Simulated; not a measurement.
## Trial inputs on TaMo

The reference input for the program (plane-wave DFT with PAW):

```yaml
crystal:
  lattice:
    - [1.60970798, -2.3293974034, 0.0]
    - [1.60970798, 2.3293974034, 0.0]
    - [0.0, 0.0, 4.4599889633]
  atoms:
    - { symbol: Ta, position: [0.5, 0.5, 0.5] }
    - { symbol: Mo, position: [0.0, 0.0, 0.0] }
basis:
  ecutwfc: 420
kpoints:
  mp_grid: { grid: [6, 6, 4] }
hamiltonian:
  xc: pbe
scf:
  occupations: { method: gaussian, width: 0.1 }
output:
  forces: true
  stress: true
  eigenvalues: true
```

Command:

```bash
dft run input.yaml --threads 1 --pin off --max-ram 1331MiB --backend cpu --events-out ev --progress --plain --runs-dir out
```

The run converges in 6 SCF iterations on 39 irreducible k-points: pressure 3.05 GPa, no gap.

The inputs are trials, many of them unsound on purpose. Their numbers show the effect of the settings and aren't properties of the material. Each trial's input is given as a difference from the reference's; energies are extrapolated to zero smearing where there is one, and pressure is positive in compression. Charged cells sit in a uniform background, and their pressures hang on that convention.

**Question.** Trial 1:

```diff
 hamiltonian:
-  xc: pbe
+  xc: lda
+  hubbard: { sites: [{ species: Ta, l: d, u_eff: 2.5 }] }
 scf:
+  lower_state_search: standard
```

What does the program give?

**Answer.** The run converges in 9 SCF iterations on 39 irreducible k-points: pressure -8.30 GPa, no gap. It warns that the count of filled bands differs between k-points. Under a U the state reached may not be the lowest.

**Question.** Trial 2 (one atom moved):

```diff
 crystal:
   atoms:
-    - { symbol: Mo, position: [0.0, 0.0, 0.0] }
+    - { symbol: Mo, position: [0.0155307673, 0.0155307673, 0.0] }
 basis:
-  ecutwfc: 420
+  ecutwfc: 360
 kpoints:
-  mp_grid: { grid: [6, 6, 4] }
+  mp_grid: { kspacing: 0.87 }
 hamiltonian:
-  xc: pbe
+  xc: blyp
+  dispersion: d3bjatm
 scf:
-  occupations: { method: gaussian, width: 0.1 }
+  occupations: { method: cold, width: 0.052 }
+  eigensolver: { kind: davidson, full_accuracy: true }
+  max_iter: 62
```

How does this run end?

**Answer.** The run converges in 9 SCF iterations on 8 irreducible k-points: pressure -1.98 GPa, largest force 0.251 eV/Å, no gap. It warns that the cutoff lies under the recommended one, 420 eV for these potentials. Forces of BLYP on these PAW sets can be off by 10 %.

**Question.** Trial 3:

```diff
 kpoints:
-  mp_grid: { grid: [6, 6, 4] }
+  mp_grid: { kspacing: 0.79 }
 scf:
-  occupations: { method: gaussian, width: 0.1 }
+  occupations: { method: fermi_dirac }
```

How does this run end?

**Answer.** The run converges in 6 SCF iterations on 14 irreducible k-points: energy 87.6 meV per atom below the reference, pressure 2.13 GPa, no gap.

**Question.** Trial 4:

```diff
+total_charge: 2
+magnetization:
+  spin_polarized: true
```

What does the program give?

**Answer.** The run converges in 16 SCF iterations on 39 irreducible k-points: pressure 58.02 GPa (with the neutralising background of the charged cell), no gap, cell moment 0.00 μB. It warns that no starting moments were given; that the state wasn't tested for a lower one.

**Question.** Trial 5:

```diff
-basis:
-  ecutwfc: 420
+basis: {}
 hamiltonian:
+  hubbard: { sites: [{ species: Ta, l: d, u: 6.3, j: 1.0 }] }
+  pseudopotentials: { kind: nc }
 scf:
+  n_extra_bands: -2
+  max_iter: 75
```

What does the program give?

**Answer.** The program refuses the input:

```text
Error: YAML parse error: error: line 18 column 18: invalid u64
```

Next try, with these keys changed back:

```diff
 scf:
-  n_extra_bands: -2
```

The run converges in 10 SCF iterations on 39 irreducible k-points: at 1088 eV, the cutoff that these potentials take when none is typed, pressure 6.20 GPa, no gap, on another set of potentials (valence electrons Ta 27, Mo 14; in the reference Ta 13, Mo 14). It warns that the count of filled bands differs between k-points.

**Question.** Trial 6:

```diff
 kpoints:
-  mp_grid: { grid: [6, 6, 4] }
+  mp_grid: { grid: [4, 5, 1] }
 scf:
+  mixing: { algorithm: broyden, beta: 0.034, preconditioner: local_kerker }
+  max_iter: 98
+magnetization:
+  spin_polarized: true
+  initial_magnetization: 1.0
```

What happens?

**Answer.** The run converges in 40 SCF iterations on 11 irreducible k-points: energy 304 meV per atom below the reference, pressure -0.49 GPa, no gap, cell moment 0.00 μB. It warns that the starting moments were lost; that the state wasn't tested for a lower one; that the mesh lowers the symmetry.

Wall time of the runs with 2 atoms in the input, where recorded: BLYP+D3(BJ)+ATM single point, 3.8 s; PBE single point (4 runs), 1.7 to 7.5 s each; LDA+U single point, 7.4 s; PBE+U single point, 13 s. They ran on one thread (processor not recorded). This isn't a like-for-like benchmark. The program was a development build.
